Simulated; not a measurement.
Input of a run:

The input input.yaml:

```yaml
crystal:
  lattice:
    - [2.90381219, 0.0, 0.0]
    - [0.0, 2.90381219, 0.0]
    - [0.0, 0.0, 8.13270293]
  atoms:
    - { symbol: Ag, position: [0.5, 0.0, 0.6267486] }
    - { symbol: Ag, position: [0.0, 0.5, 0.3732514] }
    - { symbol: Ti, position: [0.5, 0.0, 0.116512] }
    - { symbol: Ti, position: [0.0, 0.5, 0.883488] }
hamiltonian:
  xc: pbesol
  pseudopotentials: { kind: paw }
kpoints:
  mp_grid: { grid: [9, 9, 4] }
scf:
  occupations: { method: fermi_dirac, width: 0.05 }
output:
  forces: true
  stress: true
  eigenvalues: true
  write_density: true
  write_potential: true
  elf: true
  volumetric_format: npy
```

Potentials or basis: built-in PAW.

The run is started by

```bash
$ dft run input.yaml --threads 2 --pin off --max-ram 5632MiB --backend cpu --events-out ev --progress --plain --runs-dir out
```

(1) Estimate the largest force.

(2) Estimate the band gap on the k mesh.

(3) What does it give for the pressure?

Answers

(1) 0.130 eV/Å.

(2) none (metal or under the smearing width).

(3) -3.7 GPa.

Caveat: the PAW data sets come from PBE, with cores solved anew for the run's functional, which leaves a small shift of forces and pressure.
